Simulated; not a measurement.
CuO:

```
Cu O
1.0
     1.99097   -2.15355    0.00000
     1.99097    2.15355    0.00000
     0.00000    0.00000    5.15593
Cu O
2 2
Direct
  0.50000 0.00000 0.00000
  0.00000 0.50000 0.50000
  0.50000 0.50000 0.25000
  0.50000 0.50000 0.75000
```

Measurements of this composition are mostly on another form, of space group No. 15.

```yaml
Program: an electronic-structure code
Task: relaxation of cell and atoms
Functional: PBEsol
Potentials_or_basis: built-in PAW
Cutoff: "420 eV (not typed: the program's choice for these potentials)"
k_mesh: 9 × 9 × 5
Occupations: fermi-dirac, width 0.05 eV
Spin: no spin polarisation
```

At the start: volume 11.05 Å³/atom.

How do energy, volume and symmetry change on relaxing?

It ends after 10 steps and the volume is 10.67 Å³/atom (-3.5 %); space group P4_2/mmc (No. 131, to 0.05 Å).

The path:
```
step  energy change (eV)  largest force (eV/Å)  volume (Å³)
   1              0.0000                0.0000        44.21
   2             -0.0274                0.0000        43.43
   3             -0.0408                0.0000        42.59
   4             -0.0416                0.0000        42.72
   5             -0.0417                0.0000        42.70
   6             -0.0374                0.0000        42.70
   7             -0.0380                0.0000        42.66
   8             -0.0378                0.0000        42.66
   9             -0.0379                0.0000        42.67
  10             -0.0379                0.0000        42.67
```

Final structure:
```cif
data_structure
_symmetry_space_group_name_H-M 'P 1'
_symmetry_Int_Tables_number 1
_cell_length_a 2.8955
_cell_length_b 2.8955
_cell_length_c 5.0891
_cell_angle_alpha 90.000
_cell_angle_beta 90.000
_cell_angle_gamma 90.196
_cell_volume 42.67
loop_
_atom_site_label
_atom_site_type_symbol
_atom_site_fract_x
_atom_site_fract_y
_atom_site_fract_z
_atom_site_occupancy
Cu1 Cu 0.50000 0.00000 0.00000 1
Cu2 Cu 0.00000 0.50000 0.50000 1
O1 O 0.50000 0.50000 0.25000 1
O2 O 0.50000 0.50000 0.75000 1
```

Caveat: the plane-wave basis is chosen anew once the cell has moved, so the energies of steps on either side of that aren't comparable; the pressure holds a Pulay correction of +0.7 GPa for the finite cutoff; the run has no spin polarisation; the PAW data sets come from PBE, with cores solved anew for the run's functional, which leaves a small shift of forces and pressure.

The PBEsol cell relaxation behind this (4 atoms in its input) took 89 s on 2 threads of Intel Xeon at 2.5 GHz (Skylake/Cascade Lake), with a peak memory of 0.41 GiB. Launch command: `dft run input.yaml --threads 2 --pin off --max-ram 5632MiB --backend cpu --events-out ev --progress --plain --runs-dir out`. The host was shared, so the time is rough. The program was a development build.
